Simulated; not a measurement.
# LiPd: the cost of one run

Program: an electronic-structure code. Level of theory: DFT PBE, scalar-relativistic. These are calculated values, not measurements.

### Step 1. The system as given

Symmetry: P-6m2, No. 187, hexagonal system. The conventional cell has a = 2.767 Å, b = 2.767 Å, c = 4.149 Å, α = 90.00°, β = 90.00°, γ = 120.00°. Around Li (site symmetry -6m2) lie 6 Pd at 2.62 Å and 6 Li at 2.77 Å. Around Pd (site symmetry -6m2) lie 6 Li at 2.62 Å and 6 Pd at 2.77 Å.

Coordinates:

```cif
data_structure
_symmetry_space_group_name_H-M 'P-6m2'
_symmetry_Int_Tables_number 187
_cell_length_a 2.7670
_cell_length_b 2.7670
_cell_length_c 4.1490
_cell_angle_alpha 90.000
_cell_angle_beta 90.000
_cell_angle_gamma 120.000
_cell_volume 27.51
loop_
_atom_site_label
_atom_site_type_symbol
_atom_site_symmetry_multiplicity
_atom_site_Wyckoff_symbol
_atom_site_fract_x
_atom_site_fract_y
_atom_site_fract_z
_atom_site_occupancy
Li1 Li 1 e 0.66667 0.33333 0.00000 1
Pd1 Pd 1 b 0.00000 0.00000 0.50000 1
```

The file gives the conventional cell by its symmetry; the runs use the cell typed in the input.

Structure: COD 1540314, as refined from experiment and not relaxed.

Atoms are numbered in the order of the input: Li1, Pd2.

### Step 2. Volume × 0.96, LAPW

File input.yaml:

```yaml
crystal:
  lattice:
    - [2.7296025447, 0.0, 0.0]
    - [-1.3648012723, 2.363905146, 0.0]
    - [0.0, 0.0, 4.0929255586]
  atoms:
    - { symbol: Li, position: [0.6666666667, 0.3333333333, 0.0] }
    - { symbol: Pd, position: [0.0, 0.0, 0.5] }
kpoints:
  mp_grid: { grid: [14, 14, 8] }
scf:
  occupations: { method: fermi_dirac, width: 0.05 }
hamiltonian:
  xc: pbe
  pseudopotentials: { kind: all_electron, lapw: { basis_error: 0.00025 } }
output:
  forces: true
  stress: true
  eigenvalues: true
```

On the command line:

```console
> dft run input.yaml --threads 1 --pin off --max-ram 2048MiB --backend cpu --events-out ev --progress --plain --runs-dir out
```

Q: Estimate wall time and peak memory on 1 thread of Arm Neoverse N1, shared host.

About 64 s, with a peak of 0.46 GiB.
